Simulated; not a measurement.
A run of the program:

input.yaml

```yaml
crystal:
  lattice:
    - [0.0, 2.8304, 2.8304]
    - [2.8304, 0.0, 2.8304]
    - [2.8304, 2.8304, 0.0]
  atoms:
    - { symbol: As, position: [0.75, 0.75, 0.75] }
    - { symbol: Al, position: [0.0, 0.0, 0.0] }
kpoints:
  mp_grid: { grid: [6, 6, 6] }
scf:
  occupations: { method: fermi_dirac, width: 0.05 }
hamiltonian:
  xc: pbe
  pseudopotentials: { kind: all_electron, lapw: { basis_error: 0.001 } }
output:
  forces: true
  stress: true
elastic:
  mode: relaxed_ion
  stencil: two_point
```

Potentials or basis: all-electron LAPW, scalar-relativistic.

The run is started by

```console
$ dft run input.yaml --threads 1 --pin off --max-ram 3072MiB --backend cpu --events-out ev --progress --plain --runs-dir out
```

Hardware: 1 thread of Intel(R) Xeon(R) Processor @ 2.50GHz (Skylake/Cascade Lake), with other jobs on the host.

Problem. Estimate the wall time of this run.

Solution. Wall time 3.2 min on 1 thread of Intel(R) Xeon(R) Processor @ 2.50GHz (Skylake/Cascade Lake), with other jobs on the host, peak memory 0.36 GiB. Counts: scf iterations 63, plane waves 531, k points 16, bands 21, ion steps 5.
